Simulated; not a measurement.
Crystal: TiSi.

```
CELL_PARAMETERS angstrom
3.79895 0.00000 0.00000
0.00000 1.80670 2.13948
0.00000 -1.80670 2.13948
ATOMIC_POSITIONS crystal
Ti 0.00000 0.04484 0.04484
Si 0.50000 0.55666 0.55666
```

The cell comes from a database or a generator and needn't be the stable form of this composition.

Base run:

- Program: an electronic-structure code
- Functional: RPBE
- Potentials or basis: built-in PAW
- Cutoff: 420 eV (not typed: the program's choice for these potentials)
- k mesh: 7 × 10 × 10
- Occupations: fermi-dirac, width 0.05 eV
- Spin: no spin polarisation

Its results: band gap on the k mesh none (metal or under the smearing width); pressure 2.7 GPa; largest force 0.049 eV/Å.

Task: The run is repeated on the same cell with these changes: functional from RPBE to BLYP. What comes out?

Result: Band gap on the k mesh none (metal or under the smearing width); pressure 5.9 GPa; largest force 0.029 eV/Å.

Caveats: the PAW data sets come from PBE, with cores solved anew for the run's functional, which leaves a small shift of forces and pressure.

Wall-clock times with 2 atoms in the input: RPBE band structure, 5.2 s; BLYP band structure, 5.3 s. They ran on 2 threads of Arm Neoverse V1. The times give a sense of scale, and aren't a controlled comparison. The hosts were shared, so the times are rough. The program was a development build.
